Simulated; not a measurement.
Input and command of a calculation (plane waves; scalar-relativistic PAW potentials unless the input names others):

```yaml
crystal:
  lattice:
    - [3.869405728, 0.0, 0.0]
    - [-1.934702864, 3.351003658, 0.0]
    - [0.0, 0.0, 6.7736260976]
  atoms:
    - { symbol: Ga, position: [0.3333333333, 0.6666666667, 0.9999931747] }
    - { symbol: Ga, position: [0.6666666667, 0.3333333333, 0.4999931747] }
    - { symbol: As, position: [0.3333333333, 0.6666666667, 0.3740068253] }
    - { symbol: As, position: [0.6666666667, 0.3333333333, 0.8740068253] }
basis:
  ecutwfc: 420
kpoints:
  mp_grid: { grid: [12, 12, 6] }
hamiltonian:
  xc: pbesol
  pseudopotentials: { kind: nc }
scf:
  occupations: { method: gaussian, width: 0.05 }
  max_iter: 60
output:
  forces: true
  eigenvalues: true
  stress: true
magnetization:
  spin_polarized: true
  spin_orbit: true
```

```bash
dft run input.yaml --threads 2 --pin off --max-ram 5120MiB --backend cpu --events-out ev --progress --plain --runs-dir out
```

Problem. Will this input run?

Solution. The program refuses it, because of spin-orbit coupling on scalar files and without noncollinear: true (magnetization: not typed → {"spin_polarized": true, "spin_orbit": true}; hamiltonian.pseudopotentials: not typed → {"kind": "nc"}). Without those keys it is accepted.

Abridged log:
```
Error: 2 input errors — fix all and re-run
  1. inconsistent input (magnetization.spin_orbit, magnetization.noncollinear): true requires noncollinear: true — spin–orbit coupling acts on 2-spinor wavefunctions; set both flags
  2. inconsistent input (magnetization.spin_orbit, hamiltonian.pseudopotentials.kind): true requires a fully-relativistic hamiltonian.pseudopotentials.kind (nc_fr or paw_fr), or kind: all_electron without datasets and paw, which then solves Dirac's equation on LAPW. paw_fr resolves this project's PAW files (source: dft) by j as it reads them
```